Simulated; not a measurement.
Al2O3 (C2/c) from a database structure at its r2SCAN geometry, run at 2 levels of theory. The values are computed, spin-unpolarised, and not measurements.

The HSE06 input:
```yaml
crystal:
  lattice:
    - [4.3693047834, -2.8525728697, 0.0247177275]
    - [4.3693047834, 2.8525728697, 0.0247177275]
    - [-2.1310107506, 0.0, 4.6228632252]
  atoms:
    - { symbol: Al, position: [0.0742841169, 0.2561374027, 0.5799007931] }
    - { symbol: Al, position: [0.9257158831, 0.7438625973, 0.4200992069] }
    - { symbol: Al, position: [0.2561374027, 0.0742841169, 0.0799007931] }
    - { symbol: Al, position: [0.7438625973, 0.9257158831, 0.9200992069] }
    - { symbol: O, position: [0.1770624059, 0.3952816932, 0.3497848104] }
    - { symbol: O, position: [0.0414623396, 0.9585376604, 0.25] }
    - { symbol: O, position: [0.6047183068, 0.8229375941, 0.1502151896] }
    - { symbol: O, position: [0.8229375941, 0.6047183068, 0.6502151896] }
    - { symbol: O, position: [0.9585376604, 0.0414623396, 0.75] }
    - { symbol: O, position: [0.3952816932, 0.1770624059, 0.8497848104] }
kpoints:
  mp_grid: { grid: [4, 4, 4] }
  band_path:
    path:
      - [0.0, 0.0, 0.0]
      - [-0.3785306557, 0.3785306557, 0.0]
      - [-0.6214693443, -0.3785306557, 0.0]
      - [-0.5, -0.5, 0.0]
      - [-0.5, -0.5, 0.5]
      - [-0.7127061052, -0.2872938948, 0.5]
      - [-0.2872938948, 0.2872938948, 0.5]
      - [0.0, 0.0, 0.5]
      - [-0.5, 0.0, 0.5]
      - [-0.104167, -0.104167, 0.072917]
    npoints: 1
hamiltonian:
  xc: hse06
scf:
  occupations: { method: fixed }
  n_extra_bands: 6
output:
  forces: true
  stress: true
  eigenvalues: true
  write_density: true
  write_potential: true
  elf: true
  volumetric_format: npy
```

Main results, then, where recorded, the levels near the gap in eV from the Fermi energy (columns number the bands from 0), one row a point of the path (Γ, C, C₂, Y₂, M₂, D, D₂, A, L₂, (-0.104, -0.104, 0.073)):
```
Crystal: 10 atoms, lattice volume = 115.537 Å³
Symmetry: 4 space group operations
Space group: C2/c (ITA 15)
```
```
Basis set: ecut = 420 eV, 2273 PW (Γ)
Bands: 30, of which v1, the nominal top of the filled ones, is band 24 counted from 1 (23 counted from 0)
k-points: 24 of 64
Exchange kernel: α = 0.2500, screened, ω = 0.2079 Å⁻¹, Wigner–Seitz truncation, v(0) = 1045.6684 eV·Å³, q-mesh 4×4×4
hybrid outer 1: dexx = +1.749e-2 eV, tail = 2.07e-5 eV
hybrid outer 2: dexx = +2.026e-7 eV, tail = 5.43e-9 eV, Δε = 1.21e-3 eV, ΔF = 2.05e-3 eV/Å
Free energy (F): -5569.837814 eV
Fermi energy:    2.524726 eV
--- Forces (eV/Å), atoms counted from 1 ---
  atom   1  Al      0.03684    -0.00176    -0.00329
  atom   2  Al    -0.03684      0.00176      0.00329
  atom   3  Al      0.03684      0.00176    -0.00329
  atom   4  Al    -0.03684    -0.00176      0.00329
  atom   5  O     -0.08477      0.02794      0.00442
  atom   6  O       0.00000      0.04832      0.00000
  atom   7  O       0.08477      0.02794    -0.00442
  atom   8  O       0.08477    -0.02794    -0.00442
  atom   9  O       0.00000    -0.04832      0.00000
  atom  10  O     -0.08477    -0.02794      0.00442
--- Stress (GPa, compression-positive) ---
       -0.268990       0.000000       0.186208
        0.000000      -0.261250       0.000000
        0.186196       0.000000      -0.214129
  P = ⅓ Tr σ = -0.2481 GPa (-2.481 kbar)
```
```tsv
band_21	band_22	band_23	band_24	band_25	band_26
-0.625	-0.059	0.000	6.554	10.416	11.292
-0.589	-0.540	-0.427	9.439	9.803	10.182
-0.589	-0.540	-0.427	9.439	9.803	10.182
-0.487	-0.344	-0.284	9.489	9.522	10.672
-0.829	-0.644	-0.644	9.767	9.767	11.066
-0.784	-0.426	-0.426	9.969	9.969	10.528
-0.784	-0.426	-0.426	9.969	9.969	10.528
-0.504	-0.383	-0.383	9.092	9.092	10.338
-0.571	-0.295	-0.266	9.458	10.056	10.418
-0.592	-0.189	0.013	6.749	10.470	11.248
```

The HSE06 gap is indirect, 6.54 eV (k = (-0.104, -0.104, 0.073) to Γ), below the direct gap of 6.55 eV at Γ. Least and direct gap differ so little that the kind isn't settled.

**Question.** In the first input these blocks are replaced (the band path and keys that only write files left aside):
```yaml
hamiltonian:
  xc: pbe0
```
What comes out?

**Answer.**
```
Basis set: ecut = 420 eV, 2273 PW (Γ)
Bands: 30, of which v1, the nominal top of the filled ones, is band 24 counted from 1 (23 counted from 0)
k-points: 24 of 64
hybrid outer 1: dexx = +2.256e-2 eV, tail = 3.47e-5 eV
hybrid outer 2: dexx = +6.435e-7 eV, tail = 1.30e-8 eV, Δε = 2.32e-3 eV, ΔF = 2.86e-3 eV/Å
Free energy (F): -5571.037610 eV
Fermi energy:    2.120477 eV
--- Forces (eV/Å), atoms counted from 1 ---
  atom   1  Al      0.03914      0.00030      0.00193
  atom   2  Al    -0.03914    -0.00030    -0.00193
  atom   3  Al      0.03914    -0.00030      0.00193
  atom   4  Al    -0.03914      0.00030    -0.00193
  atom   5  O     -0.08607      0.02994      0.00094
  atom   6  O       0.00000      0.04924      0.00000
  atom   7  O       0.08607      0.02994    -0.00094
  atom   8  O       0.08607    -0.02994    -0.00094
  atom   9  O       0.00000    -0.04924      0.00000
  atom  10  O     -0.08607    -0.02994      0.00094
--- Stress (GPa, compression-positive) ---
       -0.265222       0.000000       0.157413
        0.000000      -0.343171       0.000000
        0.157390       0.000000      -0.252020
  P = ⅓ Tr σ = -0.2868 GPa (-2.868 kbar)
```
```tsv
band_21	band_22	band_23	band_24	band_25	band_26
-0.626	-0.054	0.000	7.304	11.189	12.063
-0.594	-0.541	-0.429	10.212	10.569	10.956
-0.594	-0.541	-0.429	10.212	10.569	10.956
-0.485	-0.345	-0.285	10.252	10.297	11.443
-0.834	-0.648	-0.648	10.538	10.538	11.836
-0.788	-0.427	-0.427	10.739	10.739	11.301
-0.788	-0.427	-0.427	10.739	10.739	11.301
-0.507	-0.384	-0.384	9.860	9.860	11.111
-0.575	-0.295	-0.266	10.226	10.826	11.192
-0.593	-0.185	0.013	7.501	11.244	12.019
```
PBE0 gives an indirect gap of 7.29 eV, from k = (-0.104, -0.104, 0.073) to Γ; the least direct gap is 7.30 eV at Γ. Least and direct gap differ so little that the kind isn't settled. The mean stress, -0.3 GPa, is small, and the program warns that its thresholds are loose for a hybrid's stress.

Totals of different functionals can't be compared.

The meshes of the hybrids are coarse, so their gaps aren't converged to the digits shown.

Wall time of the runs with 10 atoms in the input: PBE band structure, 5.3 s; PBE relaxation, 19 s; r2SCAN relaxation, 41 s; HSE06 single point, 71 s; PBE0 single point, 71 s. They ran on 4 threads of Arm Neoverse V2. Launch command: `dft run input.yaml --threads 4 --pin off --max-ram 6451MiB --backend cpu --events-out ev --progress --plain --runs-dir out`. This isn't a like-for-like benchmark. The hosts were shared, so the times are rough. The program was a development build.
